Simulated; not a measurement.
# SnSb (Pm-3m): a single-point run

Wanted: a converged single-point run for SnSb (Pm-3m), and a check of what comes out. The structure is shown as the input types it.

Computed with an electronic-structure code (DFT PBE, scalar-relativistic, plane waves, PAW, unless a step's input says otherwise).

### 1 Starting point

The structure is cubic, space group Pm-3m (No. 221). The conventional cell has a = 3.502 Å, b = 3.502 Å, c = 3.502 Å, α = 90.00°, β = 90.00°, γ = 90.00°. Around Sn (site symmetry m-3m) lie 8 Sb at 3.03 Å. Sb (site symmetry m-3m) is surrounded by 8 Sn at 3.03 Å.

Coordinates:

```
Sn Sb
1.0
     3.50200    0.00000    0.00000
     0.00000    3.50200    0.00000
     0.00000    0.00000    3.50200
Sn Sb
1 1
Direct
  0.50000 0.50000 0.50000
  0.00000 0.00000 0.00000
```

### 2 Input and run

input.yaml

```yaml
crystal:
  lattice:
    - [3.5019988582, 0.0, 0.0]
    - [0.0, 3.5019988582, 0.0]
    - [0.0, 0.0, 3.5019988582]
  atoms:
    - { symbol: Sn, position: [0.5, 0.5, 0.5] }
    - { symbol: Sb, position: [0.0, 0.0, 0.0] }
basis:
  ecutwfc: 420
  ecutrho_ratio: 4
kpoints:
  mp_grid: { grid: [6, 6, 6] }
hamiltonian:
  xc: pbe
scf:
  occupations: { method: gaussian, width: 0.05 }
  convergence: { dr2_threshold: 1.0e-16 }
  max_iter: 60
output:
  forces: true
  stress: true
```

Command:

```bash
$ dft run input.yaml --threads 4 --pin off --max-ram 8192MiB --backend cpu --events-out ev --progress --plain --runs-dir out
```

What happens when this is run?

This run ends as converged. It gives a pressure of 23 GPa, which is large; a structure far from rest gives such values too, whatever the setting.

The suspect setting: scf.convergence.dr2_threshold is 1.0e-16. What could go wrong: threshold needlessly tight. Once met, so tight a threshold does no harm; it costs cycles.

The test: delete scf.convergence.dr2_threshold (the default then holds).

Time and hardware: of two timed runs behind this (inputs of 2 atoms), the shorter needed 0.27 s of wall time and the longer 0.33 s, on 4 threads of Intel Xeon 6975P-C (Granite Rapids). Of these: PBE single point, 0.27 s. The hosts were shared with other jobs. The program was a development build.
